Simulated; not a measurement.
## SrTiO3: stiffness from a series of strains

```xyz
5
Lattice="3.9050 0.0000 0.0000 0.0000 3.9050 0.0000 0.0000 0.0000 3.9050" Properties=species:S:1:pos:R:3 pbc="T T T"
Sr    0.0000    0.0000    0.0000
Ti    1.9525    1.9525    1.9525
O     0.0000    1.9525    1.9525
O     1.9525    0.0000    1.9525
O     1.9525    1.9525    0.0000
```

Atom numbers follow the list: Sr1, Ti2, O3, O4, O5.

The cell is COD entry 7212245, as deposited and not checked against the literature; nothing was relaxed.

All numbers below come from an electronic-structure code, DFT, PBE, all-electron LAPW, scalar-relativistic.

Settings: a Γ-centred 7×7×7 k mesh, Fermi–Dirac smearing of 0.05 eV, basis error target 1 meV/atom, no spin polarisation.

The strain is applied along the Cartesian axes of the cell as listed (γ is the engineering shear, twice εxy = εyz = εzx). Fractional coordinates are held (clamped ions).

σ is the change of stress from the unstrained cell, whose pressure is 4.31 GPa (positive in compression); in σ tension is positive, so slopes are stress–strain coefficients at that pressure.

Only quantities that a quadratic follows smoothly over the whole series are listed; rougher ones are left out.

```csv
γ,σxy (GPa)
-0.0300,-3.48
-0.0200,-2.31
-0.0100,-1.15
0.0000,0.00
0.0200,2.26
0.0300,3.37
```

Question: Fit the series and read off the stiffness at zero strain.

Answer: Least-squares fits y = p0 + p1 x + p2 x² to the rows give σxy (GPa): p1 = 114, p2 = -60. So C44 (clamped ions) = 114 GPa.

Question: One run, at γ = 0.0100, is withheld. Predict its row.

Answer: The fits give 1.13; the run gave 1.13.

Run times: 7 timed runs behind this (inputs of 5 atoms) took 36 to 46 s of wall time each (median 42 s), on 2 threads of Arm Neoverse V1 or Arm Neoverse V2. Launch command: `dft run input.yaml --threads 2 --pin off --max-ram 6144MiB --backend cpu --events-out ev --progress --plain --runs-dir out`. The hosts were shared, and the program was a development build.
